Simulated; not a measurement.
GaAs:

```
As Ga
1.0
    -2.47805    2.63170    1.48483
     2.47805   -2.63170    1.48483
     2.47805    2.63170   -1.48483
As Ga
1 1
Direct
  0.95242 0.95242 0.00000
  0.60206 0.10206 0.50000
```

Measurements of this composition are mostly on another form, of space group No. 216.

A run of the program on this cell left the log below. Logs are shortened: lines on timing, memory, paths and dates and some standing lists are left out, and cuts for length are marked.

```text
Warning: RAYON_NUM_THREADS=2 ignored (pool sized by the plan → 2); use --threads N
scf.n_extra_bands = 6 over 14 filled bands (N_el = 28.0): the run solves 20 bands
Engine: dft, x86_64-unknown-linux-gnu
Pseudopotentials: kind: paw
Pseudopotential: As, paw, valence charge 15, recommended cutoff 420 eV (normal), As.paw
Pseudopotential: Ga, paw, valence charge 13, recommended cutoff 420 eV (normal), Ga.paw
Functional definition: BLYP
  parameter beta = 0.0042
  parameter a = 0.04918
  parameter b = 0.132
  parameter c = 0.2533
  parameter d = 0.349
  exchange = b88_x(beta = beta)
  correlation = lyp_c(a = a, b = b, c = c, d = d)
Crystal: 2 atoms, lattice volume = 38.733 Å³
Basis set: ecut = 420 eV, 777 PW (Γ), exchange–correlation on 54×54×54 points (8 copies of the dense FFT grid, shifted against one another)
Bands: 20, of which v1, the nominal top of the filled ones, is band 14 counted from 1 (13 counted from 0)
Symmetry: 4 space group operations
Space group: Imm2 (ITA 44), of the structure as read, at distance tolerance 3.4e-5 Å
k-points: 171 of 1000 (time reversal used)
Non-local potential: As, projectors of the file, l = 0: 2, l = 1: 2, l = 2: 3, l = 3: 1
Non-local potential: Ga, projectors of the file, l = 0: 2, l = 1: 2, l = 2: 3, l = 3: 1
PAW form: soft (Blöchl's): semilocal exchange-correlation on the pseudo side does not see the compensation charge
PAW frozen core: As, regenerated for the run's functional, and the local potential with it (the file was generated under x = pbe(κ = 0.804, μ = 0.2195149727645171), c = pbe(β = 0.06672455060314922))
PAW frozen core: Ga, regenerated for the run's functional, and the local potential with it (the file was generated under x = pbe(κ = 0.804, μ = 0.2195149727645171), c = pbe(β = 0.06672455060314922))
PAW one-centre angular grid: As, 590 points (default); XC on 64 Gauss nodes
PAW one-centre angular grid: Ga, 590 points (default); XC on 64 Gauss nodes
Initial density: superposition of atomic densities (neutral atoms: chi_scale 0, normalization atom), corrected by the library's trained network
Initial wavefunctions: pseudopotential atomic-orbital guess
Functional: x = b88, c = lyp
SCF iter   1: F=—  HF=-8659.353680 eV  |F-HF|=—  |Δ(HF+E_count)|=         —  Δρ=9.07e-3  dr2=2.98e-2  ethr=1.77e-3  ⟨swp⟩=5.5  Hψ=16580  notcnv=0  defer=33
preconditioner: auto → Kerker (q_TF=auto, 2.585 Å⁻¹)  [metal: Δε(μ)=0.008 eV  Ē_g=17.270 eV  σ=0.050 eV  W_gap=0.04  n_scr=16 (ndim 8)  ℏωp=25.3 eV  f_vac=0.000  D(μ)=1.12/eV (n_scr^D=4)]
SCF iter   2: F=—  HF=-8659.347656 eV  |F-HF|=—  |Δ(HF+E_count)|=   6.02e-3  Δρ=5.54e-3  dr2=1.18e-2  ethr=1.06e-4  ⟨swp⟩=1.1  Hψ=4803  notcnv=0  defer=96
SCF iter   3: F=—  HF=-8659.345084 eV  |F-HF|=—  |Δ(HF+E_count)|=   2.57e-3  Δρ=1.23e-3  dr2=7.27e-4  ethr=4.21e-5  ⟨swp⟩=3.0  Hψ=6247  notcnv=0  defer=96
SCF iter   4: F=—  HF=-8659.344707 eV  |F-HF|=—  |Δ(HF+E_count)|=   3.77e-4  Δρ=7.00e-4  dr2=1.79e-4  ethr=2.60e-6  ⟨swp⟩=2.0  Hψ=5588  notcnv=0  defer=96
SCF iter   5: F=—  HF=-8659.344730 eV  |F-HF|=—  |Δ(HF+E_count)|=   2.30e-5  Δρ=2.43e-4  dr2=1.20e-5  ethr=6.41e-7  ⟨swp⟩=2.0  Hψ=4745  notcnv=0  defer=96
SCF iter   6: F=—  HF=-8659.344721 eV  |F-HF|=—  |Δ(HF+E_count)|=   9.04e-6  Δρ=8.03e-5  dr2=2.64e-6  ethr=4.28e-8  ⟨swp⟩=2.0  Hψ=5596  notcnv=0  defer=96
SCF iter   7: F=—  HF=-8659.344723 eV  |F-HF|=—  |Δ(HF+E_count)|=   2.03e-6  Δρ=4.66e-5  dr2=7.04e-7  ethr=9.43e-9  ⟨swp⟩=2.0  Hψ=4737  notcnv=0  defer=96
SCF iter   8: F=-8659.344723 eV  HF=-8659.344723 eV  |F-HF|=3.45e-9  |Δ(HF+E_count)|=   3.67e-7  Δρ=6.40e-6  dr2=1.46e-8  ethr=3.57e-10  ⟨swp⟩=9.5  Hψ=23696  notcnv=0
SCF 1 converged in 8 iterations: F = -8659.344723 eV  dr2 = 1.46e-8
  greatest PAW one-centre occupation: 0.999 electrons in one spin orbital (limit 2), on the As atom at site 0 (counted from 0), in its partial waves of l = 2
NSCF: frozen V_eff on 185 k-points
SCF converged after 8 iterations
Free energy (F): -8659.344723 eV
Harris-Foulkes:  -8659.344723 eV  (|F-HF|=3.45e-9)
Internal energy: -8659.335304 eV  (E = F + TS)
E sigma→0 (E₀):  -8659.340013 eV
Entropy (-TS):   -0.009420 eV (-4.710 meV/atom)
Fermi energy:    10.995973 eV
--- Per-component energies (eV) ---
  E_band       = -242.442176
  E_kinetic    = 219.432654
  E_local      = -3343.442433  (includes V_loc(G=0)·N_el)
  E_nonlocal   = -254.923974
  E_hartree    = 1721.699261
  E_xc         = -146.658995
  E_vxc        = -134.344923  (∫ρ·V_xc dr)
  E_paw        = -3844.169920  (= ΣΔE_a)
  E_vpaw       = -172.565351  (= ΣTr[D̂ρ^β])
  E_aug_tail   = -0.000111  (compensation charges beyond the density's cutoff)
  E_ewald      = -3011.483541
  E_core_change = 0.211756  (= ΣΔE_core)
  E_smearing   = -0.009420  (= −TS)
  E_closure    = -0.000000  (closes the sum)
  Σ components = -8659.344723   (vs F -8659.344723, Δ=0.00e0)
--- Forces (eV/Å), atoms counted from 1 ---
  atom   1  As     0.00000000    -0.00000000    -0.01566065
  atom   2  Ga     0.00000000     0.00000000     0.01566096
  max |Σ_I F_I| component: 3.10e-7 eV/Å
--- Stress (GPa, compression-positive) ---
        6.485564       0.000000      -0.000000
        0.000000       5.156198      -0.000000
       -0.000000      -0.000000       5.993776
  P = ⅓ Tr σ = 5.8785 GPa (58.785 kbar)
--- Band table (eV; the first three rows and the last of 171) ---
  k-point 0: bands = ["-24.7319", "-24.6992", "-24.6873", "-24.6612", "-24.6569", "-4.1804", "-4.0262", "-4.0211", "-3.9955", "-3.9761", "-2.3922", "7.8100", "8.7510", "9.0980", "15.1734", "15.4424", "18.5809", "19.4860", "20.0744", "21.8589"]
  k-point 1: bands = ["-24.7319", "-24.6992", "-24.6873", "-24.6613", "-24.6567", "-4.1783", "-4.0245", "-4.0238", "-3.9953", "-3.9756", "-2.3015", "6.7158", "9.0384", "9.8404", "15.0939", "15.8815", "17.8711", "18.9490", "20.1594", "21.8385"]
  k-point 2: bands = ["-24.7319", "-24.6991", "-24.6872", "-24.6614", "-24.6562", "-4.1736", "-4.0324", "-4.0185", "-3.9955", "-3.9738", "-2.0367", "5.2364", "9.3537", "10.8883", "14.8627", "16.3364", "17.1312", "18.2709", "19.8684", "21.4125"]
  k-point 170: bands = ["-24.7318", "-24.6985", "-24.6864", "-24.6629", "-24.6532", "-4.2030", "-4.1636", "-3.9850", "-3.9691", "-3.9641", "0.2286", "5.0320", "5.5342", "5.7848", "13.8095", "17.3791", "21.6119", "21.9531", "23.8289", "27.2977"]
```

Q: Write the input and the command behind it.

A: Band structure with BLYP, no spin polarisation. The files as run (others can give the same):

input.yaml
```yaml
crystal:
  lattice:
    - [-2.47805, 2.631704, 1.484833]
    - [2.47805, -2.631704, 1.484833]
    - [2.47805, 2.631704, -1.484833]
  atoms:
    - { symbol: As, position: [0.952416, 0.952416, 0.0] }
    - { symbol: Ga, position: [0.602063, 0.102063, 0.5] }
hamiltonian:
  xc: blyp
  pseudopotentials: { kind: paw }
kpoints:
  mp_grid: { grid: [10, 10, 10] }
  band_path:
    path:
      - [[0.0, 0.0, 0.0], [0.3295831545, 0.3295831545, -0.3295831545], [0.3012425056, 0.3579238034, -0.3012425056], [0.0, 0.5, 0.0], [0.25, 0.25, 0.25], [0.5, 0.0, 0.0], [0.6704168455, -0.3295831545, 0.3295831545], [0.5, -0.5, 0.5], [0.0, 0.0, 0.0], [-0.4716593511, 0.4716593511, 0.4716593511], [0.0, 0.0, 0.5], [0.25, 0.25, 0.25]]
      - [[-0.3012425056, 0.6420761966, 0.3012425056], [-0.4716593511, 0.4716593511, 0.4716593511]]
      - [[0.4716593511, -0.4716593511, 0.5283406489], [0.5, -0.5, 0.5]]
    npoints: 14
scf:
  occupations: { method: fermi_dirac, width: 0.05 }
  n_extra_bands: 6
output:
  forces: true
  stress: true
  eigenvalues: true
  fatbands: false
  write_density: true
  write_potential: true
  elf: true
  volumetric_format: npy
```

Potentials or basis: built-in PAW.
The run is started by
```bash
$ dft run input.yaml --threads 2 --pin off --max-ram 5632MiB --backend cpu --events-out ev --progress --plain --runs-dir out
```

Caveat: the PAW data sets come from PBE, with cores solved anew for the run's functional, which leaves a small shift of forces and pressure.

The BLYP band structure behind this (2 atoms in its input) took 5.6 s (wall time) on 2 threads of Intel Xeon 6975P-C (Granite Rapids), with a peak memory of 0.47 GiB. The host was shared with other jobs. The program was a development build.
